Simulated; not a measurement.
The system is SnS.

```xyz
8
Lattice="11.2000 0.0000 0.0000 0.0000 3.9870 0.0000 0.0000 0.0000 4.3340" Properties=species:S:1:pos:R:3 pbc="T T T"
Sn    9.8627    2.9903    3.8148
Sn    6.9373    0.9968    1.6478
Sn    4.2627    2.9903    2.6862
Sn    1.3373    0.9968    0.5192
S     1.6710    2.9903    2.2567
S     3.9290    0.9968    0.0897
S     7.2710    2.9903    4.2443
S     9.5290    0.9968    2.0773
```

* Program: an electronic-structure code
* Task: relaxation of cell and atoms
* Functional: PBEsol
* Dispersion: D3(BJ)
* Potentials or basis: built-in PAW
* Cutoff: 420 eV (not typed: the program's choice for these potentials)
* k mesh: 3 × 7 × 6
* Occupations: fermi-dirac, width 0.05 eV
* Spin: no spin polarisation

At the start: volume 24.19 Å³/atom.

Question: How do energy, volume and symmetry change on relaxing?

Answer: It ends after 9 steps and the volume is 22.20 Å³/atom (-8.2 %); space group Pnma (No. 62, to 0.05 Å).

The path:
```
step  energy change (eV)  largest force (eV/Å)  volume (Å³)
   1              0.0000                0.0677       193.53
   2             -0.0840                0.1368       169.47
   3             -0.1684                0.0664       180.47
   4             -0.1707                0.1035       179.26
   5             -0.1793                0.0403       177.83
   6             -0.1803                0.0332       177.67
   7             -0.1817                0.0093       177.54
   8             -0.1818                0.0011       177.57
   9             -0.1789                0.0010       177.57
```

Final structure:
```yaml
crystal:
  lattice:
    - [10.92221, 0.00000, 0.00000]
    - [0.00000, 3.95395, 0.00000]
    - [0.00000, 0.00000, 4.11168]
  atoms:
    - { symbol: Sn, position: [0.88256, 0.75000, 0.90648] }
    - { symbol: Sn, position: [0.61744, 0.25000, 0.40648] }
    - { symbol: Sn, position: [0.38256, 0.75000, 0.59352] }
    - { symbol: Sn, position: [0.11744, 0.25000, 0.09352] }
    - { symbol: S, position: [0.14486, 0.75000, 0.52437] }
    - { symbol: S, position: [0.35514, 0.25000, 0.02437] }
    - { symbol: S, position: [0.64486, 0.75000, 0.97563] }
    - { symbol: S, position: [0.85514, 0.25000, 0.47563] }
```

Caveat: the plane-wave basis is chosen anew once the cell has moved, so the energies of steps on either side of that aren't comparable; the PAW data sets come from PBE, with cores solved anew for the run's functional, which leaves a small shift of forces and pressure.

Run time: the PBEsol+D3(BJ) cell relaxation behind this (8 atoms in its input) took 89 s on 2 threads of Arm Neoverse V1, with a peak memory of 0.59 GiB. The command was `dft run input.yaml --threads 2 --pin off --max-ram 5120MiB --backend cpu --events-out ev --progress --plain --runs-dir out`. The host was shared with other jobs. The program was a development build.
